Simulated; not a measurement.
# Ti2Ag (I4/mmm): further runs

The runs below take Ti2Ag through single point, equation of state, with r2SCAN.

Program: an electronic-structure code. These are calculated values, not measurements. Logs are shortened: lines on timing, memory, paths and dates and some standing lists are left out, and cuts for length are marked.

## Step 1: The structure

Symmetry: I4/mmm, No. 139, tetragonal system. Conventional cell: a = 2.945 Å, b = 2.945 Å, c = 11.824 Å, α = 90.00°, β = 90.00°, γ = 90.00°. Ag (site symmetry 4/mmm) has 8 Ti at 2.91 Å and 4 Ag at 2.95 Å as nearest neighbours. Ti (site symmetry 4mm) is surrounded by 8 Ti at 2.79 to 2.95 Å and 4 Ag at 2.91 Å.

The cell comes from a database or a generator and needn't be the stable form of this composition.

## Step 2: Single point, r2SCAN, 16.07 Å³/atom (volume scaled by 0.94)

File input.yaml:

```yaml
crystal:
  lattice:
    - [-1.4426013148, 1.4426013148, 5.7912718048]
    - [1.4426013148, -1.4426013148, 5.7912718048]
    - [1.4426013148, 1.4426013148, -5.7912718048]
  atoms:
    - { symbol: Ag, position: [0.0, 0.0, 0.0] }
    - { symbol: Ti, position: [0.67151062, 0.67151062, 0.0] }
    - { symbol: Ti, position: [0.32848938, 0.32848938, 0.0] }
hamiltonian:
  xc: r2scan
  pseudopotentials: { kind: paw }
kpoints:
  mp_grid: { grid: [13, 13, 13] }
scf:
  occupations: { method: fermi_dirac, width: 0.05 }
output:
  forces: true
  stress: true
  eigenvalues: true
  write_density: true
  write_potential: true
  elf: true
  volumetric_format: npy
```

Potentials or basis: built-in PAW.

The run is started by

```sh
dft run input.yaml --threads 2 --pin off --max-ram 5632MiB --backend cpu --events-out ev --progress --plain --runs-dir out
```

The program printed:

```text
Warning: RAYON_NUM_THREADS=2 ignored (pool sized by the plan → 2); use --threads N
basis.fft_grid_basis auto: the FFT boxes are laid along the combinations [[1, -1, 0], [0, 1, 0], [1, 0, 1]] of the cell's own vectors, 4.080, 6.140 and 2.885 Å long. The dense box has 30×45×24 points. Along the cell's own vectors, as sized, it would have 45×45×45, 2.81 times as many. Of the 16 symmetry operations that the crystal satisfies within crystal.symmetry.tolerance (time reversal apart; of a slab, those that keep its plane) the dense box along the cell's own vectors carries 16, and the one as laid loses 14 of those. basis.fft_grid_basis: typed keeps the cell's own vectors: state it where this run's energies or levels are differenced outside the engine with another run's, or held beside a run that keeps those vectors. Those combinations have planes normal to reciprocal vector 3, as the cell's own vectors have. Each planar average written beside output.write_density, output.write_potential has a row for each plane of the box: 24. The volumetric files lie along those combinations, not along the cell's own vectors: a cube or XSF file states them, and fields.json those of NumPy files.
Engine: dft, aarch64-unknown-linux-gnu
Pseudopotentials: kind: paw
Pseudopotential: Ag, paw, valence charge 19, recommended cutoff 500 eV (meta_gga), Ag.paw
Pseudopotential: Ti, paw, valence charge 12, recommended cutoff 500 eV (meta_gga), Ti.paw
Functional definition: r2SCAN
  parameter k0 = 0.174
  parameter k1 = 0.065
  parameter a1 = 4.9479
  exchange = r2scan_x(k0 = k0, k1 = k1, a1 = a1)
  correlation = r2scan_c
Crystal: 3 atoms, lattice volume = 48.209 Å³
Basis set: ecut = 500 eV, 1241 PW (Γ), FFT grids on a1−a2, a2, a1+a3, exchange–correlation on 120×180×96 points (64 copies of the dense FFT grid, shifted against one another)
Bands: 26, of which v1, the nominal top of the filled ones, is band 22 counted from 1 (21 counted from 0)
Symmetry: 16 space group operations
Space group: I4/mmm (ITA 139), of the structure as read, at distance tolerance 3.6e-5 Å
k-points: 196 of 2197
Non-local potential: Ag, projectors of the file, l = 0: 3, l = 1: 2, l = 2: 2, l = 3: 1
Non-local potential: Ti, projectors of the file, l = 0: 3, l = 1: 2, l = 2: 3, l = 3: 1
PAW form: soft (Blöchl's): semilocal exchange-correlation on the pseudo side does not see the compensation charge
PAW frozen core: Ag, regenerated for the run's functional (the file was generated under x = pbe(κ = 0.804, μ = 0.2195149727645171), c = pbe(β = 0.06672455060314922))
PAW frozen core: Ti, regenerated for the run's functional (the file was generated under x = pbe(κ = 0.804, μ = 0.2195149727645171), c = pbe(β = 0.06672455060314922))
PAW one-centre angular grid: Ag, 590 points (default); XC on 160 Gauss nodes
PAW one-centre angular grid: Ti, 590 points (default); XC on 160 Gauss nodes
Initial density: superposition of atomic densities (neutral atoms: chi_scale 0, normalization atom), corrected by the library's trained network
Initial wavefunctions: pseudopotential atomic-orbital guess
Functional: x = r2scan, c = r2scan; τ floored in thin density (d = 2e-4 eV/Å³)
SCF iter   1: F=—  HF=-12612.730519 eV  |F-HF|=—  |Δ(HF+E_count)|=         —  Δρ=1.72e-2  dr2=2.15e-1  dr2_τ=2.25e-2  ethr=1.77e-3  ⟨swp⟩=3.1  Hψ=16683  notcnv=0
preconditioner: auto → Kerker (q_TF=auto, 2.677 Å⁻¹)  [metal: Δε(μ)=0.004 eV  Ē_g=5.465 eV  σ=0.050 eV  W_gap=0.02  n_scr=12 (ndim 8)  ℏωp=23.3 eV  f_vac=0.000  D(μ)=1.11/eV (n_scr^D=2)]
SCF iter   2: F=—  HF=-12612.774229 eV  |F-HF|=—  |Δ(HF+E_count)|=   4.37e-2  Δρ=6.08e-3  dr2=1.95e-2  dr2_τ=1.99e-3  ethr=4.99e-4  ⟨swp⟩=2.9  Hψ=10175  notcnv=0
SCF iter   3: F=—  HF=-12612.775352 eV  |F-HF|=—  |Δ(HF+E_count)|=   1.12e-3  Δρ=3.06e-3  dr2=3.70e-3  dr2_τ=2.46e-4  ethr=4.54e-5  ⟨swp⟩=2.0  Hψ=6648  notcnv=0
SCF iter   4: F=—  HF=-12612.776667 eV  |F-HF|=—  |Δ(HF+E_count)|=   1.32e-3  Δρ=7.14e-4  dr2=2.26e-4  dr2_τ=1.01e-5  ethr=8.60e-6  ⟨swp⟩=2.7  Hψ=8574  notcnv=0
SCF iter   5: F=—  HF=-12612.776731 eV  |F-HF|=—  |Δ(HF+E_count)|=   6.44e-5  Δρ=2.39e-4  dr2=3.00e-5  dr2_τ=1.92e-6  ethr=5.26e-7  ⟨swp⟩=2.2  Hψ=7452  notcnv=0
SCF iter   6: F=—  HF=-12612.776736 eV  |F-HF|=—  |Δ(HF+E_count)|=   4.79e-6  Δρ=6.74e-5  dr2=2.59e-6  dr2_τ=1.40e-7  ethr=6.97e-8  ⟨swp⟩=2.1  Hψ=7434  notcnv=0
SCF iter   7: F=—  HF=-12612.776737 eV  |F-HF|=—  |Δ(HF+E_count)|=   1.19e-6  Δρ=2.54e-5  dr2=7.61e-7  dr2_τ=1.34e-8  ethr=6.02e-9  ⟨swp⟩=2.3  Hψ=8104  notcnv=0
SCF iter   8: F=-12612.776737 eV  HF=-12612.776737 eV  |F-HF|=4.84e-10  |Δ(HF+E_count)|=   4.34e-8  Δρ=6.58e-6  dr2=2.59e-8  dr2_τ=1.00e-9  ethr=2.33e-10  ⟨swp⟩=6.0  Hψ=30720  notcnv=0
SCF 1 converged in 8 iterations: F = -12612.776737 eV  dr2 = 2.59e-8
SCF converged after 8 iterations
Free energy (F): -12612.776737 eV
Harris-Foulkes:  -12612.776737 eV  (|F-HF|=4.84e-10)
Internal energy: -12612.763503 eV  (E = F + TS)
E sigma→0 (E₀):  -12612.770120 eV
Entropy (-TS):   -0.013234 eV (-4.411 meV/atom)
Fermi energy:    16.207045 eV
--- Per-component energies (eV) ---
  E_band       = -568.436221
  E_kinetic    = 1076.185446
  E_local      = -3925.072574  (includes V_loc(G=0)·N_el)
  E_nonlocal   = 92.956438
  E_hartree    = 1733.246457
  E_xc         = -366.829250
  E_vxc        = -533.060670  (∫ρ·V_xc dr)
  E_paw        = -6033.475080  (= ΣΔE_a)
  E_vpaw       = -783.832933  (= ΣTr[D̂ρ^β])
  E_aug_tail   = 0.000243  (compensation charges beyond the density's cutoff)
  E_vtau       = 37.896297  (kinetic-family band-sum trace: ∫τ·v_τ [+ j·A + Jᵃ·Aᵃ] dr)
  E_ewald      = -5188.758957
  E_core_change = -1.016225  (= ΣΔE_core)
  E_smearing   = -0.013234  (= −TS)
  E_closure    = -0.000000  (closes the sum)
  Σ components = -12612.776737   (vs F -12612.776737, Δ=0.00e0)
--- Forces (eV/Å), atoms counted from 1 ---
  atom   1  Ag     0.00000000     0.00000000     0.00000000
  atom   2  Ti    -0.00000000     0.00000000    -0.15924956
  atom   3  Ti    -0.00000000     0.00000000     0.15924956
  max |Σ_I F_I| component: 3.12e-17 eV/Å
--- Stress (GPa, compression-positive) ---
        8.346760       0.000000       0.000000
        0.000000       8.346760       0.000000
        0.000000       0.000000       9.036029
  P = ⅓ Tr σ = 8.5765 GPa (85.765 kbar)
--- Band table (eV; the first three rows and the last of 196) ---
  k-point 0: bands = ["-79.2918", "-43.1289", "-42.9643", "-41.8591", "-41.8283", "-41.8283", "-18.5067", "-18.1609", "-18.1609", "-18.0239", "-17.9202", "-17.9202", "8.3828", "9.4237", "9.6784", "11.1491", "11.1491", "11.7374", "12.6708", "14.3611", "14.5910", "16.5934", "17.1201", "17.5493", "17.5493", "18.7764"]
  k-point 1: bands = ["-79.2911", "-43.1190", "-42.9632", "-41.8587", "-41.8331", "-41.8331", "-18.5001", "-18.2026", "-18.1857", "-17.9944", "-17.9493", "-17.9361", "8.6525", "9.5327", "9.7966", "11.0175", "11.0653", "11.6328", "12.9493", "14.4931", "14.5759", "16.6536", "16.7669", "17.4723", "18.1112", "18.2138"]
  k-point 2: bands = ["-79.2891", "-43.0914", "-42.9603", "-41.8574", "-41.8465", "-41.8464", "-18.4860", "-18.2689", "-18.2542", "-18.0232", "-17.9800", "-17.9609", "9.4027", "9.8560", "10.0919", "10.7335", "10.8484", "11.3649", "13.6351", "14.5589", "14.8214", "16.5975", "16.8090", "17.3327", "17.7332", "18.2543"]
  k-point 195: bands = ["-79.2914", "-43.1275", "-42.9598", "-41.8594", "-41.8335", "-41.8279", "-18.4927", "-18.2025", "-18.1550", "-18.0185", "-17.9410", "-17.9220", "9.0424", "9.4701", "10.1485", "10.5400", "11.1558", "11.2680", "11.6846", "14.5740", "14.9398", "16.4573", "17.2478", "17.3004", "18.1936", "18.6248"]
```

It took 27 s on 2 threads of Arm Neoverse V1, shared host; peak memory 0.66 GiB.

What came out:

```yaml
Free_energy: -12612.7767 eV
Pressure: 8.6 GPa
Largest_force: 0.159 eV/Å
Band_gap_on_the_k_mesh: none (metal or under the smearing width)
```

Caveat: the PAW data sets come from PBE, with cores solved anew for the run's functional, which leaves a small shift of forces and pressure.

## Step 3: Single point, r2SCAN, 16.41 Å³/atom (volume scaled by 0.96)

File input.yaml:

```yaml
crystal:
  lattice:
    - [-1.4527608137, 1.4527608137, 5.8320567528]
    - [1.4527608137, -1.4527608137, 5.8320567528]
    - [1.4527608137, 1.4527608137, -5.8320567528]
  atoms:
    - { symbol: Ag, position: [0.0, 0.0, 0.0] }
    - { symbol: Ti, position: [0.67151062, 0.67151062, 0.0] }
    - { symbol: Ti, position: [0.32848938, 0.32848938, 0.0] }
hamiltonian:
  xc: r2scan
  pseudopotentials: { kind: paw }
kpoints:
  mp_grid: { grid: [13, 13, 13] }
scf:
  occupations: { method: fermi_dirac, width: 0.05 }
output:
  forces: true
  stress: true
  eigenvalues: true
```

Potentials or basis: built-in PAW.

The run is started by

```sh
dft run input.yaml --threads 2 --pin off --max-ram 5632MiB --backend cpu --events-out ev --progress --plain --runs-dir out
```

Wall time 22 s (2 threads of Arm Neoverse V1, shared host); peak memory 0.63 GiB.

Results (log left out):

```yaml
Free_energy: -12612.8213 eV
Pressure: 5.4 GPa
Largest_force: 0.114 eV/Å
Band_gap_on_the_k_mesh: none (metal or under the smearing width)
```

Caveat: the PAW data sets come from PBE, with cores solved anew for the run's functional, which leaves a small shift of forces and pressure.

## Step 4: Single point, r2SCAN, 16.75 Å³/atom (volume scaled by 0.98)

Edit input.yaml of step 3 so:

```diff
@@ -2,5 +2,5 @@
   lattice:
-    - [-1.4527608137, 1.4527608137, 5.8320567528]
-    - [1.4527608137, -1.4527608137, 5.8320567528]
-    - [1.4527608137, 1.4527608137, -5.8320567528]
+    - [-1.4627801704, 1.4627801704, 5.8722791049]
+    - [1.4627801704, -1.4627801704, 5.8722791049]
+    - [1.4627801704, 1.4627801704, -5.8722791049]
   atoms:
```

The run is started by

```sh
dft run input.yaml --threads 2 --pin off --max-ram 5632MiB --backend cpu --events-out ev --progress --plain --runs-dir out
```

It took 19 s on 2 threads of Arm Neoverse V1, shared host; peak memory 0.63 GiB.

The run converged. Its results:

* Free energy: -12612.8464 eV
* Pressure: 2.5 GPa
* Largest force: 0.068 eV/Å
* Band gap on the k mesh: none (metal or under the smearing width)

Caveat: the PAW data sets come from PBE, with cores solved anew for the run's functional, which leaves a small shift of forces and pressure.

## Step 5: Single point, r2SCAN, 17.10 Å³/atom

Edit input.yaml of step 4 so:

```diff
@@ -2,5 +2,5 @@
   lattice:
-    - [-1.4627801704, 1.4627801704, 5.8722791049]
-    - [1.4627801704, -1.4627801704, 5.8722791049]
-    - [1.4627801704, 1.4627801704, -5.8722791049]
+    - [-1.47266412, 1.47266412, 5.91195787]
+    - [1.47266412, -1.47266412, 5.91195787]
+    - [1.47266412, 1.47266412, -5.91195787]
   atoms:
@@ -20 +20,5 @@
   eigenvalues: true
+  write_density: true
+  write_potential: true
+  elf: true
+  volumetric_format: npy
```

The run is started by

```sh
dft run input.yaml --threads 2 --pin off --max-ram 5632MiB --backend cpu --events-out ev --progress --plain --runs-dir out
```

Wall time 32 s (2 threads of Arm Neoverse V1, shared host); peak memory 0.69 GiB.

It converged, with:

* Free energy: -12612.8540 eV
* Pressure: -0.1 GPa
* Largest force: 0.022 eV/Å
* Band gap on the k mesh: none (metal or under the smearing width)

Caveat: the PAW data sets come from PBE, with cores solved anew for the run's functional, which leaves a small shift of forces and pressure.

## Step 6: Single point, r2SCAN, 17.44 Å³/atom (volume scaled by 1.02)

Edit input.yaml of step 5 so:

```diff
@@ -2,5 +2,5 @@
   lattice:
-    - [-1.47266412, 1.47266412, 5.91195787]
-    - [1.47266412, -1.47266412, 5.91195787]
-    - [1.47266412, 1.47266412, -5.91195787]
+    - [-1.4824171467, 1.4824171467, 5.9511110499]
+    - [1.4824171467, -1.4824171467, 5.9511110499]
+    - [1.4824171467, 1.4824171467, -5.9511110499]
   atoms:
@@ -20,5 +20 @@
   eigenvalues: true
-  write_density: true
-  write_potential: true
-  elf: true
-  volumetric_format: npy
```

Potentials or basis: built-in PAW.

The run is started by

```sh
dft run input.yaml --threads 2 --pin off --max-ram 5632MiB --backend cpu --events-out ev --progress --plain --runs-dir out
```

It took 23 s on 2 threads of Arm Neoverse V1, shared host; peak memory 0.63 GiB.

It converged, with:

| Item | Value |
| --- | --- |
| Free energy | -12612.8459 eV |
| Pressure | -2.4 GPa |
| Largest force | 0.024 eV/Å |
| Band gap on the k mesh | none (metal or under the smearing width) |

Caveat: the PAW data sets come from PBE, with cores solved anew for the run's functional, which leaves a small shift of forces and pressure.

## Step 7: Single point, r2SCAN, 17.78 Å³/atom (volume scaled by 1.04)

Edit input.yaml of step 6 so:

```diff
@@ -2,5 +2,5 @@
   lattice:
-    - [-1.4824171467, 1.4824171467, 5.9511110499]
-    - [1.4824171467, -1.4824171467, 5.9511110499]
-    - [1.4824171467, 1.4824171467, -5.9511110499]
+    - [-1.4920435018, 1.4920435018, 5.989755711]
+    - [1.4920435018, -1.4920435018, 5.989755711]
+    - [1.4920435018, 1.4920435018, -5.989755711]
   atoms:
```

The run is started by

```sh
dft run input.yaml --threads 2 --pin off --max-ram 5632MiB --backend cpu --events-out ev --progress --plain --runs-dir out
```

Run time: 22 s. Hardware: 2 threads of Arm Neoverse V1, shared host; peak memory 0.64 GiB.

It converged, with:

```yaml
Free_energy: -12612.8237 eV
Pressure: -4.5 GPa
Largest_force: 0.070 eV/Å
Band_gap_on_the_k_mesh: none (metal or under the smearing width)
```

Caveat: the PAW data sets come from PBE, with cores solved anew for the run's functional, which leaves a small shift of forces and pressure.

## Step 8: Single point, r2SCAN, 18.12 Å³/atom (volume scaled by 1.06)

Edit input.yaml of step 7 so:

```diff
@@ -2,5 +2,5 @@
   lattice:
-    - [-1.4920435018, 1.4920435018, 5.989755711]
-    - [1.4920435018, -1.4920435018, 5.989755711]
-    - [1.4920435018, 1.4920435018, -5.989755711]
+    - [-1.5015472199, 1.5015472199, 6.0279080499]
+    - [1.5015472199, -1.5015472199, 6.0279080499]
+    - [1.5015472199, 1.5015472199, -6.0279080499]
   atoms:
```

The run is started by

```sh
dft run input.yaml --threads 2 --pin off --max-ram 5632MiB --backend cpu --events-out ev --progress --plain --runs-dir out
```

Run time: 23 s. Hardware: 2 threads of Arm Neoverse V1, shared host; peak memory 0.64 GiB.

Results (log left out):

```yaml
Free_energy: -12612.7887 eV
Pressure: -6.4 GPa
Largest_force: 0.116 eV/Å
Band_gap_on_the_k_mesh: none (metal or under the smearing width)
```

Caveat: the PAW data sets come from PBE, with cores solved anew for the run's functional, which leaves a small shift of forces and pressure.

## Step 9: Equation of state, r2SCAN

Potentials or basis: built-in PAW.

No new run: the results of the series are fitted here.

Results:

| Quantity | Value |
| --- | --- |
| Equilibrium volume | 17.08 Å³/atom |
| Bulk modulus at fixed shape and positions | 123 GPa |
| Pressure derivative of the bulk modulus | 4.2 |

Energy against volume, from the lowest point:
```csv
volume (Å³/atom),energy (meV/atom)
16.070,25.76
16.412,10.93
16.753,2.55
17.095,0.00
17.437,2.69
17.779,10.11
18.121,21.78
```

Caveat: the cell was scaled at fixed shape and fractional positions, which overstates the stiffness of a crystal with free parameters, most of all of layers and chains; the PAW data sets were made with another functional, which shifts forces and pressure a little.
